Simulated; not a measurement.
The system is TlI.

```
Tl I
1.0
     4.19800    0.00000    0.00000
     0.00000    4.19800    0.00000
     0.00000    0.00000    4.19800
Tl I
1 1
Direct
  0.00000 0.00000 0.00000
  0.50000 0.50000 0.50000
```

A run of the program on this cell left the log below. Logs are shortened: lines on timing, memory, paths and dates and some standing lists are left out, and cuts for length are marked.

```text
Warning: RAYON_NUM_THREADS=1 ignored (pool sized by the plan → 1); use --threads N
The last accepted step is kept in <dir> (removed where the run ends without a failure and the disk answers)
LAPW: plane waves up to 6.038 Å⁻¹, error target 1.0e-3 eV per atom; small_component_spin mean_spin; I in spheres of 1.693 Å, 25 of its electrons in bands, Dirac shells []; Tl in spheres of 1.834 Å, 35 of its electrons in bands, Dirac shells [] (how accurate: hamiltonian.pseudopotentials.lapw.basis_error, Limitations)
Engine: dft, aarch64-unknown-linux-gnu
Pseudopotentials: kind: all_electron
Pseudopotential: Tl, LAPW, valence charge 35, lapw/all_electron/scalar/gaussian/Tl, Koelling and Harmon's equation, gaussian nucleus
Pseudopotential: I, LAPW, valence charge 25, lapw/all_electron/scalar/gaussian/I, Koelling and Harmon's equation, gaussian nucleus
Functional definition: PBEsol
  exchange = pbesol_x
  correlation = pbesol_c
Crystal: 2 atoms, lattice volume = 73.982 Å³
Basis set: ecut = 138.90039786152218 eV, 257 PW (Γ), exchange–correlation at level 2
Bands: 36, of which v1, the nominal top of the filled ones, is band 30 counted from 1 (29 counted from 0)
Symmetry: 48 space group operations
Space group: Pm-3m (ITA 221), of the structure as read, at distance tolerance 4.2e-5 Å
k-points: 20 of 216
Non-local potential: Tl, projectors of the file, none
Non-local potential: I, projectors of the file, none
Initial density: superposition of atomic densities (chi_scale 0.1, normalization cell, long waves kept (reshape's long-wave potential 0.00 eV rms))
Initial wavefunctions: plane waves of lowest kinetic energy (no species holds an atomic orbital)
Functional: x = pbesol(κ = 0.804, μ = 0.12345679012345678), c = pbesol(β = 0.046)
iter 1 solved again at ethr=5.09e-4 eV; its pass at ethr=1.00e-1 eV (dr2=3.05e-1 eV) is discarded
SCF iter   1: F=—  HF=-744190.337477 eV  |F-HF|=—  |Δ(HF+E_count)|=         —  Δρ=1.09e-2  dr2=3.05e-1  ethr=5.09e-4  ⟨swp⟩=2.6  Hψ=4424  notcnv=0
preconditioner: auto → Resta (q_TF=auto, 2.635 Å⁻¹)  ε∞=3.1  [insulator: Δε(μ)=1.891 eV  Ē_g=13.458 eV  σ=0.050 eV  W_gap=1.00  n_scr=26 (ndim 8)  ℏωp=19.3 eV  f_vac=0.112  D(μ)=0.00/eV (n_scr^D=0)  ε∞_Penn≈3.1]
SCF iter   2: F=—  HF=-744190.213486 eV  |F-HF|=—  |Δ(HF+E_count)|=   1.24e-1  Δρ=5.27e-3  dr2=7.35e-2  ethr=5.09e-4  ⟨swp⟩=2.0  Hψ=2257  notcnv=0
SCF iter   3: F=—  HF=-744190.200334 eV  |F-HF|=—  |Δ(HF+E_count)|=   1.32e-2  Δρ=2.73e-3  dr2=2.02e-2  ethr=1.22e-4  ⟨swp⟩=2.0  Hψ=2039  notcnv=0
iter 4 solved again at ethr=9.61e-7 eV; its pass at ethr=3.37e-5 eV (dr2=5.77e-4 eV) is discarded
SCF iter   4: F=—  HF=-744190.199348 eV  |F-HF|=—  |Δ(HF+E_count)|=   9.86e-4  Δρ=5.89e-4  dr2=5.77e-4  ethr=9.61e-7  ⟨swp⟩=2.0  Hψ=3620  notcnv=0
[... 40 lines left out ...]
basis re-selected at this cell: Δ(F+E_penalty+E_count) = -8.713e-7 eV, ΔP = +0.000 GPa vs the last step (what re-selecting the basis moved, after the strain that the cell walked since its last selection, with what the two solves' SCF thresholds leave and, on support functions, any second-order correction that the steps lacked; it is no measure of the basis error at this ecutwfc). This SCF's stress stands 4.62e-2 GPa from its target on what of the cell is left free (relax.cell.stress_tol is 5.00e-2 GPa) and its largest allowed force component is 4.60e-31 eV/Å (relax.f_tol is 1.00e-2 eV/Å): within both
SCF converged after 2 iterations
Free energy (F): -744190.207750 eV
Harris-Foulkes:  -744190.207750 eV  (|F-HF|=3.73e-9)
Internal energy: -744190.207750 eV  (E = F + TS)
E sigma→0 (E₀):  -744190.207750 eV
Entropy (-TS):   -0.000000 eV (-0.000 meV/atom)
Fermi energy:    10.455264 eV
--- Per-component energies (eV) ---
  E_band       = -3269.685828
  E_kinetic    = 837157.224830
  E_xc         = -15065.526098
  E_electrostatic = -1566281.906482  (all electrons and nuclei)
  E_smearing   = -0.000000  (= −TS)
  E_closure    = 0.000000  (closes the sum)
  E_atoms      = -744184.714090  (free atoms, spherical and without spin; not in F)
  Σ components = -744190.207750   (vs F -744190.207750, Δ=0.00e0)
  Basis errors (estimates in eV, not in F): energy 3.3e-4 per atom: plane waves 3.1e-4 (1.7e-4 summed), levels above the bands 6.4e-73, relativity 1.9e-8, radial functions 1.4e-5, core shells 8.7e-10; eigenvalues (radial functions only) 2.0e-4; not estimated: angular momenta, meshes, grids; target (lapw.basis_error) 1.0e-3; muffin-tin radii I 1.667 Å, Tl 1.806 Å
--- Forces (eV/Å), atoms counted from 1 ---
  atom   1  Tl     0.00000000     0.00000000     0.00000000
  atom   2  I     -0.00000000     0.00000000    -0.00000000
  max |Σ_I F_I| component: 1.18e-30 eV/Å
--- Stress (GPa, compression-positive) ---
        0.046177      -0.000000       0.000000
       -0.000000       0.046177      -0.000000
        0.000000      -0.000000       0.046177
  P = ⅓ Tr σ = 0.0462 GPa (0.462 kbar)
--- Relaxed structure (3 steps of the walk, 3 accepted, 1 SCFs on fresh bases) ---
  F+E_penalty+E_count = -744190.20774986 eV   max|allowed force component| = 4.602e-31 eV/Å   (the final SCF, on the basis selected at the relaxed cell)
  cell:  # Å, volume = 70.7044 Å³
    - [4.135063739130769, 2.37046390467722e-34, 5.135813185032629e-34]
    - [-1.9744268783909384e-35, 4.135063739130769, 0.0]
    - [-2.5679065925163143e-34, 0.0, 4.135063739130769]
  atoms:
    - { symbol: Tl, position: [-2.2938660604891474e-35, 2.867332575612249e-36, 2.867332575613553e-36] }
    - { symbol: I, position: [0.49999999999999994, 0.49999999999999994, 0.49999999999999994] }
```

Question: What input gives this log?

Answer: Relaxation of cell and atoms with PBEsol, no spin polarisation. The files as run (others can give the same):

input.yaml
```yaml
crystal:
  lattice:
    - [4.198, 0.0, 0.0]
    - [0.0, 4.198, 0.0]
    - [0.0, 0.0, 4.198]
  atoms:
    - { symbol: Tl, position: [0.0, 0.0, 0.0] }
    - { symbol: I, position: [0.5, 0.5, 0.5] }
kpoints:
  mp_grid: { grid: [6, 6, 6] }
scf:
  occupations: { method: fermi_dirac, width: 0.05 }
hamiltonian:
  xc: pbesol
  pseudopotentials: { kind: all_electron, lapw: { basis_error: 0.001 } }
output:
  forces: true
  stress: true
relax:
  f_tol: 0.01
  max_steps: 60
  cell: {}
```

Potentials or basis: all-electron LAPW, scalar-relativistic.
Run with:
```sh
$ dft run input.yaml --threads 1 --pin off --max-ram 3072MiB --backend cpu --events-out ev --progress --plain --runs-dir out
```

Caveat: spin-orbit coupling is left out, which as a rule narrows the gap of such compounds by several tenths of an eV.

The PBEsol cell relaxation behind this (2 atoms in its input) needed 18 s (wall time) on one thread of Arm Neoverse V2, with a peak memory of 0.29 GiB. The host was shared, so the time is rough. The program was a development build.
